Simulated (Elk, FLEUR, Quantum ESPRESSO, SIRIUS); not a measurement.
**InP: 4 runs at one level of theory**

```
In P
1.0
     0.00000    2.93050    2.93050
     2.93050    0.00000    2.93050
     2.93050    2.93050    0.00000
In P
1 1
Direct
  0.00000 0.00000 0.00000
  0.75000 0.75000 0.75000
```

Alike in all runs: task equation of state; functional PBEsol; k mesh 8 × 8 × 8; occupations fermi-dirac, width 0.05 eV; no spin polarisation; no spin-orbit coupling.

```tsv
program and potentials	plane-wave cutoff (eV)	notes	equilibrium volume (Å³/atom)	bulk modulus (GPa)
SIRIUS, all-electron FP-LAPW, apw+lo standard	-	-	25.37	67.2
Elk, all-electron APW+lo, large basis	-	-	25.40	66.7
Quantum ESPRESSO, PseudoDojo 0.4.1 SR PBEsol standard	952	-	25.43	66.5
FLEUR, all-electron, FLAPW	-	-	25.39	66.8
```

The equilibrium volume spans 25.37 (SIRIUS, all-electron FP-LAPW, apw+lo standard) to 25.43 Å³/atom (Quantum ESPRESSO, PseudoDojo 0.4.1 SR PBEsol standard), with all-electron results at 25.37 to 25.40. The bulk modulus spans 66.5 (Quantum ESPRESSO, PseudoDojo 0.4.1 SR PBEsol standard) to 67.2 GPa (SIRIUS, all-electron FP-LAPW, apw+lo standard), with all-electron results at 66.7 to 67.2.

The functional is the same throughout but for its coding, so the spread measures potentials, basis and numerics; runs on potential files found faulty are left out.

Wall-clock times with 2 atoms in the input, where recorded: PBEsol equation of state in Quantum ESPRESSO, 2.2 min on one thread of Intel Xeon Platinum 8488C (Sapphire Rapids). The hosts were shared with other jobs. The version of Quantum ESPRESSO was 7.5.
